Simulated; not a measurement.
## Where the states of Sr2NCl lie

```cif
data_structure
_symmetry_space_group_name_H-M 'R-3m:H'
_symmetry_Int_Tables_number 166
_cell_length_a 3.8886
_cell_length_b 3.8886
_cell_length_c 20.8977
_cell_angle_alpha 90.000
_cell_angle_beta 90.000
_cell_angle_gamma 120.000
_cell_volume 273.66
loop_
_atom_site_label
_atom_site_type_symbol
_atom_site_symmetry_multiplicity
_atom_site_Wyckoff_symbol
_atom_site_fract_x
_atom_site_fract_y
_atom_site_fract_z
_atom_site_occupancy
Sr1 Sr 6 c 0.00000 0.00000 0.23080 1
N1 N 3 b 0.33333 0.66667 0.16667 1
Cl1 Cl 3 a 0.00000 0.00000 0.00000 1
```

The runs use the primitive cell with vectors (1.944, 1.123, 6.966), (-1.944, 1.123, 6.966), (0.000, -2.245, 6.966) Å, to which the k mesh refers.

The cell is COD entry 1528370, as deposited and not checked against the literature; nothing was relaxed.

Computed with DFT, PBE, all-electron LAPW, scalar-relativistic.

Numerical set-up: a Γ-centred 8×8×8 k mesh, Fermi–Dirac smearing of 0.01 eV, basis error target 1 meV/atom, no spin polarisation.

**Question.** Which of the resolved shells contributes most in the top eV of the valence band?

**Answer.** N 2p, with 80 % of all states there; Sr 5s follows with 7 %.

**Question.** Tabulate the density of states.

**Answer.** States per eV and cell, averaged over 0.6 eV, from -5.3 to 3.5 eV, with energies (bin centres) from the valence-band top; empty bins are left out. The partial columns, the largest 3 alone, are projections on Löwdin-orthogonalised atomic shells (those that the program's projection atoms carry: the occupied ones and, for some elements, an empty d or f shell; other empty shells have no column), summed over atoms of an element. Weights on diffuse s and p shells depend on that basis and aren't pure angular character.
```json
{"E (eV)": "-5.1", "total": "4.05", "Cl 3p": "3.69", "N 2p": "0.02", "Sr 5s": "0.23"}
{"E (eV)": "-4.5", "total": "4.65", "Cl 3p": "4.47", "N 2p": "0.01", "Sr 5s": "0.07"}
{"E (eV)": "-3.9", "total": "1.29", "Cl 3p": "1.27", "N 2p": "0.00", "Sr 5s": "0.00"}
{"E (eV)": "-1.5", "total": "0.03", "Cl 3p": "0.00", "N 2p": "0.02", "Sr 5s": "0.01"}
{"E (eV)": "-0.9", "total": "3.28", "Cl 3p": "0.08", "N 2p": "2.32", "Sr 5s": "0.53"}
{"E (eV)": "-0.3", "total": "6.69", "Cl 3p": "0.04", "N 2p": "5.65", "Sr 5s": "0.19"}
{"E (eV)": "2.1", "total": "0.44", "Cl 3p": "0.00", "N 2p": "0.00", "Sr 5s": "0.01"}
{"E (eV)": "2.7", "total": "1.85", "Cl 3p": "0.01", "N 2p": "0.04", "Sr 5s": "0.12"}
{"E (eV)": "3.3", "total": "1.77", "Cl 3p": "0.02", "N 2p": "0.05", "Sr 5s": "0.21"}
```

Cost: the run behind this (4 atoms in its input) needed 76 s of wall time on one thread (processor not recorded). The program was a development build.
